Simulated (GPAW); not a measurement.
# Mg (P6_3/mmc) in GPAW: relaxation of cell and atoms with PBEsol

Aim: the relaxation of cell and atoms of Mg with PBEsol.

Everything below comes from runs of GPAW 26.7.0. Logs are shortened: lines on timing, memory, paths and dates and some standing lists are left out, and cuts for length are marked. The log counts tension as positive stress, the text compression.

## 1. Starting point

Symmetry: P6_3/mmc, No. 194, hexagonal system. Conventional cell: a = 3.209 Å, b = 3.209 Å, c = 5.210 Å, α = 90.00°, β = 90.00°, γ = 120.00°. Mg (site symmetry -6m2) is surrounded by 12 Mg at 3.20 to 3.21 Å.

## 2. Relaxation of cell and atoms, PBEsol

run.py

```python
from ase import Atoms
from ase.filters import FrechetCellFilter
from ase.io import write
from ase.optimize import BFGS
from gpaw import GPAW, PW, setup_paths

setup_paths.insert(0, '.')

atoms = Atoms(['Mg', 'Mg'],
              cell=[[3.2093, 0.0, 0.0],
                    [-1.60465, 2.7793353284, 0.0],
                    [0.0, 0.0, 5.2103]],
              scaled_positions=[[0.6666666667, 0.3333333333, 0.75],
                                [0.3333333333, 0.6666666667, 0.25]],
              pbc=True)

calc = GPAW(mode=PW(800),
            xc='PBEsol',
            kpts={'size': (10, 10, 5), 'gamma': True},
            occupations={'name': 'fermi-dirac', 'width': 0.05},
            nbands=19,
            convergence={'density': 1e-05, 'forces': 0.0001},
            maxiter=150,
            txt='gpaw.txt')
atoms.calc = calc
opt = BFGS(FrechetCellFilter(atoms), trajectory='relax.traj', logfile='-')
done = opt.run(fmax=0.01, steps=60)
calc.write('gs.gpw')
write('result.traj', atoms)
print('Converged:', done)
print('Cell:', atoms.cell.cellpar().round(4))
print('Volume:', round(atoms.get_volume(), 4))
print(atoms.get_scaled_positions().round(5))
```

Potentials or basis: PAW data sets generated in the run's folder for this functional, pw.

The run is started by

```sh
$ gpaw-setup -f PBEsol Mg
$ OMP_NUM_THREADS=1 python run.py
```

gpaw.txt:

```text
__  _  _
 | _ |_)|_||  |
 |__||  | ||/\| - 26.7.0

Input parameters:
  mode=PW(ecut=800.0),
  convergence={'density': 1e-05, 'forces': 0.0001},
  kpts=MonkhorstPack(size=(10, 10, 5), gamma=True),
  maxiter=150,
  nbands=19,
  occupations=Occupations(name='fermi-dirac', width=0.05),
  xc=XC(name='PBEsol')

Diagonalizing LCAO Hamiltonian
Converting LCAO to pw mode

           Mg

        Mg

Atoms  # Å, Bohr magnetons
|   | symbol |         x |        y |        z |    initial magnetic moments |
|---|--------|-----------|----------|----------|-----------------------------|
| 0 |     Mg |  1.604650 | 0.926445 | 3.907725 | ( 0.0000,  0.0000,  0.0000) |
| 1 |     Mg | -0.000000 | 1.852890 | 1.302575 | ( 0.0000,  0.0000,  0.0000) |

Unit cell  # Å
| periodic |         x |        y |        z |  lengths |     angles |
|----------|-----------|----------|----------|----------|------------|
|      yes |  3.209300 | 0.000000 | 0.000000 | 3.209300 |  90.000000 |
|      yes | -1.604650 | 2.779335 | 0.000000 | 3.209300 |  90.000000 |
|      yes |  0.000000 | 0.000000 | 5.210300 | 5.210300 | 120.000000 |

Number of symmetries: 12
Symmetry operations  # r_c * U_cc + t_c -> r_c
|    | kind |            matrix            |
|----|------|------------------------------|
|  0 |  σ   |  1, 1, 0,  0,-1, 0,  0, 0, 1 |
|  1 |  S6  |  1, 1, 0, -1, 0, 0,  0, 0,-1 |
|  2 |  E   |  1, 0, 0,  0, 1, 0,  0, 0, 1 |
|  3 |  C2  |  1, 0, 0, -1,-1, 0,  0, 0,-1 |
|  4 |  C2  |  0, 1, 0,  1, 0, 0,  0, 0,-1 |
|  5 |  C3  |  0, 1, 0, -1,-1, 0,  0, 0, 1 |
|  6 |  S6  |  0,-1, 0,  1, 1, 0,  0, 0,-1 |
|  7 |  σ   |  0,-1, 0, -1, 0, 0,  0, 0, 1 |
|  8 |  σ   | -1, 0, 0,  1, 1, 0,  0, 0, 1 |
[... 165 lines left out ...]
No gap
No difference between direct/indirect transitions

Stress tensor  # eV/Ang^3
|        x |         y |        z |
|----------|-----------|----------|
| 0.009079 | -0.000000 | 0.000000 |
| 0.000000 |  0.009079 | 0.000000 |
| 0.000000 | -0.000000 | 0.001888 |

Forces  # eV/Ang
|        x |        y |        z |
|----------|----------|----------|
|  0.00000 | -0.00000 | -0.00001 |  # Mg   0
| -0.00000 |  0.00000 |  0.00001 |  # Mg   1
[... 196 lines left out ...]
No gap
No difference between direct/indirect transitions

Stress tensor  # eV/Ang^3
|        x |         y |         z |
|----------|-----------|-----------|
| 0.008399 |  0.000000 |  0.000000 |
| 0.000000 |  0.008399 | -0.000000 |
| 0.000000 | -0.000000 |  0.001154 |

Forces  # eV/Ang
|        x |       y |        z |
|----------|---------|----------|
|  0.00000 | 0.00000 | -0.00001 |  # Mg   0
| -0.00000 | 0.00000 |  0.00001 |  # Mg   1
[... 7 lines left out ...]
Atoms  # Å, Bohr magnetons
|   | symbol |         x |        y |        z |    initial magnetic moments |
|---|--------|-----------|----------|----------|-----------------------------|
| 0 |     Mg |  1.575435 | 0.909578 | 3.897338 | ( 0.0000,  0.0000,  0.0000) |
| 1 |     Mg | -0.000000 | 1.819156 | 1.299115 | ( 0.0000,  0.0000,  0.0000) |

Unit cell  # Å
| periodic |         x |         y |        z |  lengths |     angles |
|----------|-----------|-----------|----------|----------|------------|
|      yes |  3.150870 | -0.000000 | 0.000000 | 3.150870 |  90.000000 |
|      yes | -1.575435 |  2.728734 | 0.000000 | 3.150870 |  90.000000 |
|      yes |  0.000000 |  0.000000 | 5.196453 | 5.196453 | 120.000000 |

Number of symmetries: 12
Symmetry operations  # r_c * U_cc + t_c -> r_c
|    | kind |            matrix            |
|----|------|------------------------------|
|  0 |  σ   |  1, 1, 0,  0,-1, 0,  0, 0, 1 |
|  1 |  S6  |  1, 1, 0, -1, 0, 0,  0, 0,-1 |
|  2 |  E   |  1, 0, 0,  0, 1, 0,  0, 0, 1 |
|  3 |  C2  |  1, 0, 0, -1,-1, 0,  0, 0,-1 |
|  4 |  C2  |  0, 1, 0,  1, 0, 0,  0, 0,-1 |
|  5 |  C3  |  0, 1, 0, -1,-1, 0,  0, 0, 1 |
|  6 |  S6  |  0,-1, 0,  1, 1, 0,  0, 0,-1 |
|  7 |  σ   |  0,-1, 0, -1, 0, 0,  0, 0, 1 |
|  8 |  σ   | -1, 0, 0,  1, 1, 0,  0, 0, 1 |
[... 165 lines left out ...]
No gap
No difference between direct/indirect transitions

Stress tensor  # eV/Ang^3
|         x |         y |         z |
|-----------|-----------|-----------|
| -0.000268 |  0.000000 |  0.000000 |
|  0.000000 | -0.000268 |  0.000000 |
|  0.000000 |  0.000000 | -0.006271 |

Forces  # eV/Ang
|        x |       y |        z |
|----------|---------|----------|
|  0.00000 | 0.00000 |  0.00001 |  # Mg   0
| -0.00000 | 0.00000 | -0.00001 |  # Mg   1
[... 7 lines left out ...]
Atoms  # Å, Bohr magnetons
|   | symbol |         x |        y |        z |    initial magnetic moments |
|---|--------|-----------|----------|----------|-----------------------------|
| 0 |     Mg |  1.576850 | 0.910395 | 3.901326 | ( 0.0000,  0.0000,  0.0000) |
| 1 |     Mg | -0.000000 | 1.820789 | 1.300444 | ( 0.0000,  0.0000,  0.0000) |

Unit cell  # Å
| periodic |         x |        y |         z |  lengths |     angles |
|----------|-----------|----------|-----------|----------|------------|
|      yes |  3.153699 | 0.000000 | -0.000000 | 3.153699 |  90.000000 |
|      yes | -1.576850 | 2.731184 |  0.000000 | 3.153699 |  90.000000 |
|      yes | -0.000000 | 0.000000 |  5.201770 | 5.201770 | 120.000000 |

Number of symmetries: 12
Symmetry operations  # r_c * U_cc + t_c -> r_c
|    | kind |            matrix            |
|----|------|------------------------------|
|  0 |  σ   |  1, 1, 0,  0,-1, 0,  0, 0, 1 |
|  1 |  S6  |  1, 1, 0, -1, 0, 0,  0, 0,-1 |
|  2 |  E   |  1, 0, 0,  0, 1, 0,  0, 0, 1 |
|  3 |  C2  |  1, 0, 0, -1,-1, 0,  0, 0,-1 |
|  4 |  C2  |  0, 1, 0,  1, 0, 0,  0, 0,-1 |
|  5 |  C3  |  0, 1, 0, -1,-1, 0,  0, 0, 1 |
|  6 |  S6  |  0,-1, 0,  1, 1, 0,  0, 0,-1 |
|  7 |  σ   |  0,-1, 0, -1, 0, 0,  0, 0, 1 |
|  8 |  σ   | -1, 0, 0,  1, 1, 0,  0, 0, 1 |
[... 162 lines left out ...]
No gap
No difference between direct/indirect transitions

Stress tensor  # eV/Ang^3
|        x |        y |         z |
|----------|----------|-----------|
| 0.000403 | 0.000000 |  0.000000 |
| 0.000000 | 0.000403 |  0.000000 |
| 0.000000 | 0.000000 | -0.005588 |

Forces  # eV/Ang
|       x |       y |        z |
|---------|---------|----------|
| 0.00000 | 0.00000 | -0.00000 |  # Mg   0
| 0.00000 | 0.00000 |  0.00000 |  # Mg   1

Interpolating wave functions to new cell

           Mg
[... 193 lines left out ...]
No gap
No difference between direct/indirect transitions

Stress tensor  # eV/Ang^3
|         x |        y |         z |
|-----------|----------|-----------|
|  0.001551 | 0.000000 |  0.000000 |
| -0.000000 | 0.001551 |  0.000000 |
|  0.000000 | 0.000000 | -0.002703 |

Forces  # eV/Ang
|        x |        y |        z |
|----------|----------|----------|
|  0.00000 | -0.00000 |  0.00000 |  # Mg   0
| -0.00000 |  0.00000 | -0.00000 |  # Mg   1
[... 416 lines left out ...]
Forces  # eV/Ang
|        x |       y |        z |
|----------|---------|----------|
| -0.00000 | 0.00000 |  0.00001 |  # Mg   0
|  0.00000 | 0.00000 | -0.00001 |  # Mg   1

# Writing to gs.gpw (mode='')
```

Run time: 3.7 min. Hardware: 1 thread of Arm Neoverse V1, shared host; peak memory 0.36 GiB.

Results:

```yaml
Free_energy: -3.6796 eV
Relaxed_volume: 22.59 Å³/atom
Relaxed_cell: a = 3.149 Å, b = 3.149 Å, c = 5.261 Å, α = 90.00°, β = 90.00°, γ = 120.00°
Space_group_after_relaxing_to_0.05_Å: P6_3/mmc (No. 194)
Energy_gained_by_relaxing: 5.6 meV/atom
Ionic_steps: 7
Pressure_after_relaxing: 0.0 GPa
Band_gap_on_the_k_mesh: none (metal or under the smearing width)
```

The path:
```tsv
step	energy change (eV)	largest force (eV/Å)	pressure (GPa)	volume (Å³)
1	0.0000	0.0000	-1.07	46.47
2	-0.0013	0.0000	-0.96	46.32
3	-0.0086	0.0000	0.36	44.68
4	-0.0088	0.0000	0.26	44.80
5	-0.0101	0.0000	-0.02	45.14
6	-0.0110	0.0000	-0.11	45.26
7	-0.0111	0.0000	-0.04	45.17
```

Final structure:
```xyz
2
Lattice="3.1488 0.0000 0.0000 -1.5744 2.7269 0.0000 0.0000 0.0000 5.2610" Properties=species:S:1:pos:R:3 pbc="T T T"
Mg    1.5744    0.9090    3.9457
Mg    0.0000    1.8180    1.3152
```

Caveat: the real-space grid changes only in steps as the cell moves.
